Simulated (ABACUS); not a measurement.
Set up this calculation in ABACUS 3.10.1, as the native input.

- Task: relaxation of cell and atoms
- Functional: HLE16
- Potentials or basis: PseudoDojo NC SR 0.4.1 PBE standard
- Cutoff: 1320 eV
- Density cutoff: 5279 eV
- Basis: plane waves
- k mesh: 9 × 9 × 9
- Occupations: fermi-dirac, width 0.05 eV
- Spin: collinear spin, ferromagnetic start
- Starting moments: [2.0, 0.0] μB
- Max steps of the relaxation: 60
- Force threshold: 0.02 eV/Å
- Optimiser: cg
- Stress threshold: 0.5 kbar
- Radial cutoff of the potentials (pseudo_rcut): 10 bohr
- SCF threshold on the density: 1e-08
- Max SCF steps: 100
- Eigensolver: dav
- Mixing: broyden
- Mixing share: 0.4
- Symmetry key: 1

CoO:

```
CELL_PARAMETERS angstrom
-2.13150 0.00000 2.13150
0.00000 2.13150 2.13150
-2.13150 2.13150 0.00000
ATOMIC_POSITIONS crystal
Co 0.00000 0.00000 0.00000
O 0.50000 0.50000 0.50000
```

These files were run (other wordings do the same):

INPUT

```
INPUT_PARAMETERS
suffix              CoO
calculation         cell-relax
basis_type          pw
pseudo_dir          ./
latname             fcc
symmetry            1
dft_functional      GGA_XC_HLE16
ecutwfc             97
pseudo_rcut         10
nspin               2
nbands              17
ks_solver           dav
smearing_method     fd
smearing_sigma      0.00367493
scf_thr             1e-08
scf_nmax            100
mixing_type         broyden
mixing_beta         0.4
cal_force           1
cal_stress          1
relax_nmax          60
force_thr_ev        0.02
relax_method        cg
out_stru            1
stress_thr          0.5
kpar                4
```

STRU

```
ATOMIC_SPECIES
Co 58.9332 Co.upf
O 15.9990 O.upf

LATTICE_CONSTANT
8.0559024693

ATOMIC_POSITIONS
Direct

Co
0.0
1
0.0000000000 0.0000000000 0.0000000000 1 1 1 mag 2

O
0.0
1
0.5000000000 0.5000000000 0.5000000000 1 1 1 mag 0
```

KPT

```
K_POINTS
0
Gamma
9 9 9 0 0 0
```

Potentials or basis: PseudoDojo NC SR 0.4.1 PBE standard, plane waves.

Command:

```console
$ OMP_NUM_THREADS=1 mpirun -np 4 abacus > log
```

It gave:

```json
{
  "Relaxed volume": "7.94 Å³/atom",
  "Relaxed cell": "a = 2.821 Å, b = 2.821 Å, c = 2.821 Å, α = 60.00°, β = 60.00°, γ = 60.00°",
  "Space group after relaxing (to 0.05 Å)": "Fm-3m (No. 225)",
  "Energy gained by relaxing": "199.9 meV/atom",
  "Ionic steps": "5",
  "Pressure after relaxing": "0.0 GPa",
  "Band gap on the k mesh": "none (metal or under the smearing width)",
  "Net moment": "3.00 μB per cell",
  "Absolute moment": "3.12 μB per cell"
}
```

Caveat: the volume moved by over 15 %; the potentials were made for a functional far from this one; the potentials were made for another functional, which shifts forces and pressure; the volume moved by -18 % from the deposited cell, more than functionals usually miss; a cell with one magnetic atom can't hold antiferromagnetic order, which such compounds often take; semilocal functionals often make such compounds metallic where correlation or magnetic order opens a gap, which also shifts bond lengths.

Run time: 77 s on 4 MPI ranks on Intel(R) Xeon(R) Platinum 8259CL CPU @ 2.50GHz (Skylake/Cascade Lake), with other jobs on the host, peak memory 0.4 GiB a rank.
